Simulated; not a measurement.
## SrPd$_{5}$ under pressure: fit and missing row

SrPd$_{5}$, P6/mmm, a = 5.363 Å, c = 4.354 Å. The structure is a COD entry; whether it is the stable form wasn't checked. The program: PBEsol, PAW, 420 eV, Γ-centred 12×12×8 mesh on 6 atoms, Gaussian smearing 0.10 eV; no spin polarisation. Cell and atoms are relaxed at each pressure, and no other structure is tried, so the rows at high pressure may lie past a change of phase.

| V (Å³/atom) | P (GPa) |
| --- | --- |
| 14.105 | 60.01 |
| 15.459 | 30.00 |
| ? | 14.97 |
| 17.119 | 8.02 |
| 17.684 | 2.97 |
| 18.073 | 0.01 |
| 18.530 | -2.99 |

Q: Take V0 = 18.073 Å³/atom, count pressures from its P0 = 0.01 GPa, fit the third-order Birch–Murnaghan form to the other rows, and predict the missing volume.

A: With the Eulerian strain f = ½[(V0/V)^(2/3) − 1] and y = (P − P0)/[3f(1 + 2f)^(5/2)], the form is the line y = B0 + 1.5 B0 (B0′ − 4) f. Rows (f, y): 0.08985, 147.3; 0.05488, 140.4; 0.01841, 132.5; 0.00731, 130.2; -0.00826, 126.2. Means f = 0.03244, y = 135.32; Σ(Δf)² = 0.006284, ΣΔfΔy = 1.341; the slope is their ratio. y = 128.4 + 213.4 f GPa, so B0 = 128.4 GPa and B0′ = 4 + 2 × (213.4)/(3 × 128.4) = 5.11. P = 14.97 GPa is met at f = 0.03165 (y = 135.15), so V = V0 (1 + 2f)^(−3/2) = 16.483 Å³/atom. The run gave 16.486 Å³/atom, so the fit is 0.003 Å³/atom too low, within twice the rms miss on the fitted rows (0.003 Å³/atom).

The mesh isn't the same in all rows (12×12×8, 12×12×10).

Run times: 7 of the runs behind this (inputs of 6 atoms) took 1.8 to 2.8 min of wall time each (median 2 min), on one thread of Intel Xeon Platinum 8124M (Skylake/Cascade Lake) or Intel Xeon Platinum 8259CL (Skylake/Cascade Lake). Among them: PBEsol cell relaxation, 2.8 min. The hosts were shared, so the times are rough. The program was a development build.
